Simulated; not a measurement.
Input and command of a plane-wave DFT calculation:

```yaml
crystal:
  lattice:
    - [2.9357969418, 0.0, 0.0]
    - [-1.4678984709, 2.5424747319, 0.0]
    - [0.0, 0.0, 23.6361929095]
  atoms:
    - { symbol: Ti, position: [0.3333333333, 0.6666666667, 0.3596179821] }
    - { symbol: Ti, position: [0.6666666667, 0.3333333333, 0.4531964186] }
    - { symbol: Ti, position: [0.3333333333, 0.6666666667, 0.5467425955] }
    - { symbol: C, position: [-0.1666666667, -0.3333333333, 0.6254354716] }
basis:
  ecutwfc: 500
kpoints:
  mp_grid: { grid: [12, 12, 1] }
hamiltonian:
  xc: r2scan
scf:
  occupations: { method: gaussian, width: 0.1 }
output:
  forces: true
  eigenvalues: true
  write_density: true
  write_potential: true
  elf: true
  volumetric_format: npy
relax:
  adjacent_minimum: "off"
  f_tol: 0.03
  max_steps: 70
  constraints: [{ sites: [0] }]
efield:
  axis: 3
  dipole_correction: true
  ramp_width: 0.04
```

```bash
dft run input.yaml --threads 2 --pin off --max-ram 5120MiB --backend cpu --events-out ev --progress --plain --runs-dir out
```

Processor: Arm Neoverse V2, 2 threads, on a host shared with other jobs.

Estimate time, memory and problem size.

About 6.1 min on 2 threads of Arm Neoverse V2, on a shared host, peak memory 0.99 GiB. It solves 24 bands at 43 k points (the mesh reduced by symmetry) with about 4539 plane waves, in 135 SCF iterations over 19 ionic steps.
